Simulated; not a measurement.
An input (plane waves, PAW) for EuMg2Sb2 that has something wrong with it:

```yaml
crystal:
  lattice:
    - [4.72563212222, 0.0, 0.0]
    - [-2.36281606111, 4.092517466782, 0.0]
    - [0.0, 0.0, 7.6716632555]
  atoms:
    - { symbol: Eu, position: [0.0, 0.0, 0.0], spin: 7.0 }
    - { symbol: Mg, position: [0.3333333333333, 0.6666666666667, 0.6313231643] }
    - { symbol: Mg, position: [0.6666666666667, 0.3333333333333, 0.3686768357] }
    - { symbol: Sb, position: [0.6666666666667, 0.3333333333333, 0.7504292157] }
    - { symbol: Sb, position: [0.3333333333333, 0.6666666666667, 0.2495707843] }
basis:
  ecutwfc: 420
  ecutrho_ratio: 4
kpoints:
  mp_grid: { grid: [8, 8, 4] }
hamiltonian:
  xc: pbe
scf:
  max_iter: 50
output:
  forces: true
  stress: true
magnetization:
  spin_polarized: true
```

Launched as:
```sh
dft run input.yaml --threads 4 --pin off --max-ram 7168MiB --backend cpu --events-out ev --progress --plain --runs-dir out
```

Q: What is wrong with it?

A: No occupation method. Against the sound input: scf.occupations: {"method": "gaussian", "width": 0.05} → null (the cap on iterations is only a precaution).

What the program printed:

```
Error: YAML parse error: `scf.occupations.method` is required: fixed only where the cell keeps a band gap throughout the run, explicit beside scf.occupations.values (under evaluate: without them), else a smearing such as fermi_dirac (scf.occupations.width is optional; its entry in the input reference gives the default)
```

The input was refused before any iteration. Run time: 0.02 s on 4 threads of Arm Neoverse V2, on a shared host, peak memory 0.022 GiB. The run before the change (PBE, 420 eV, 8×8×4 mesh) gave:

```tsv
run	P (GPa)	gap on the mesh (eV)	cell moment (μB)	largest force component (eV/Å)
sound	0.0	metal	7.00	0.001
```

The two runs also differ in their start: the sound one had the moments 7.55, 0.00, 0.00, 0.00, 0.00 μB typed, and went on from the state of an earlier run.

The chain of runs began from a cell as deposited in COD, expanded in volume.

Of that run: Semilocal functionals without a Hubbard U often give a metal, as here, for f-electron compounds that are insulators. The run wasn't fully tested for a lower electronic state.
